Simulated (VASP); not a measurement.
Input of a VASP 6.6.1 run:

File INCAR:

```
PREC     = Accurate       # precision mode
ENCUT    = 520            # plane-wave cutoff, eV
EDIFF    = 1E-7           # SCF threshold, eV
ISMEAR   = 0              # smearing method
SIGMA    = 0.1            # smearing width, eV
LREAL    = F              # projectors in reciprocal space
LASPH    = T              # aspherical terms in the spheres
NELM     = 80             # most SCF steps
ALGO     = Normal         # electronic algorithm
ISIF     = 2              # what is computed and relaxed
LWAVE    = F              # write WAVECAR
LCHARG   = F              # write CHGCAR
METAGGA  = R2SCAN         # meta-GGA
LMIXTAU  = T            
LUSE_VDW = T            
IVDW_NL  = 2            
BPARAM   = 11.95        
CPARAM   = 0.0093       
IBRION   = 2              # ionic algorithm
NSW      = 80             # ionic steps
EDIFFG   = -0.002         # ionic threshold
KPAR     = 8
```

KPOINTS

```
regular mesh
0
Gamma
  10 10 10
```

The input POSCAR:

```
YB6                                     
1.0
    4.0021902108      0.0000000000      0.0000000000
    0.0000000000      4.0021902108      0.0000000000
    0.0000000000      0.0000000000      4.0021902108
  Y               B             
     1     6
Direct
     0.0000000000000000    0.0000000000000000    0.0000000000000000
     0.1987133021443981    0.5000000000000000    0.5000000000000000
     0.5000000000000000    0.1987133021443981    0.5000000000000000
     0.8012866978556019    0.5000000000000000    0.5000000000000000
     0.5000000000000000    0.8012866978556019    0.5000000000000000
     0.5000000000000000    0.5000000000000000    0.1987133021443981
     0.5000000000000000    0.5000000000000000    0.8012866978556019
```

Potentials or basis: VASP PAW PBE potentials, release 64 (Y_sv, B).

Run with:

```sh
$ cat potpaw_PBE.64/Y_sv/POTCAR potpaw_PBE.64/B/POTCAR > POTCAR
$ mpirun -np 8 vasp_std > vasp.out
```

(1) What does it give for the energy gained by relaxing?

(2) Estimate the band gap on the k mesh.

Answers

(1) 0.3 meV/atom.

(2) none (metal or under the smearing width).

Time and hardware: the VASP run behind this (7 atoms in its input) took 2.3 min of wall time on 8 MPI ranks of Intel Xeon 6975P-C (Granite Rapids). The host was shared with other jobs, which can slow a run.
